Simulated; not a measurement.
This input for Li₂O was spoiled on purpose:

```yaml
crystal:
  lattice:
    - [0.0, 2.3140791215, 2.3140791215]
    - [2.3140791215, 0.0, 2.3140791215]
    - [2.3140791215, 2.3140791215, 0.0]
  atoms:
    - { symbol: Li, position: [0.25, 0.25, 0.25] }
    - { symbol: Li, position: [0.75, 0.75, 0.75] }
    - { symbol: O, position: [0.0, 0.0, 0.0] }
basis:
  ecutwfc: 420
  ecutrho_ratio: 4
kpoints:
  mp_grid: { grid: [12, 12, 12] }
hamiltonian:
  xc: pbe96
scf:
  occupations: { method: gaussian, width: 0.05 }
  max_iter: 80
output:
  forces: true
  stress: true
```

Launched as:
```sh
dft run input.yaml --threads 2 --pin off --max-ram 2662MiB --backend cpu --events-out ev --progress --plain --runs-dir out
```

Question: What is wrong with it?

Answer: An unknown functional. Against the sound input: hamiltonian.xc: "pbe" → "pbe96" (the cap on iterations is only a precaution).

What the program printed:

```
Error: YAML parse error: error: line 16 column 7: hamiltonian.xc: unknown variant `pbe96`, expected one of `lda`, `lda-pw`, `pw92`, `pbe`, `pbesol`, `rpbe`, `revpbe`, `blyp`, `pbe0`, `revpbe0`, `b3lyp`, `b3lyp5`, `hse06`, `wpbeh`, `hiss`, `lc_wpbe`, `cam_b3lyp`, `hf`, `r2scan`, `r2scanh`, `r2scan0`, `r2scan50`
  --> <input>:16:7
   |
```

The input was refused before any iteration. Run time: 0.02 s on 2 threads of Arm Neoverse V2 (shared host), peak memory 0.021 GiB. The run before the change (PBE, 420 eV, 12×12×12 mesh) gave:

| run | P (GPa) | gap on the mesh (eV) | cell moment (μB) | largest force component (eV/Å) |
| --- | --- | --- | --- | --- |
| sound | -0.1 | 4.98 | – | 0.000 |

The chain of runs began from a cell as deposited in COD, expanded in volume.

Of that run: Kohn–Sham gaps of semilocal functionals lie under measured ones, often by a third or more.
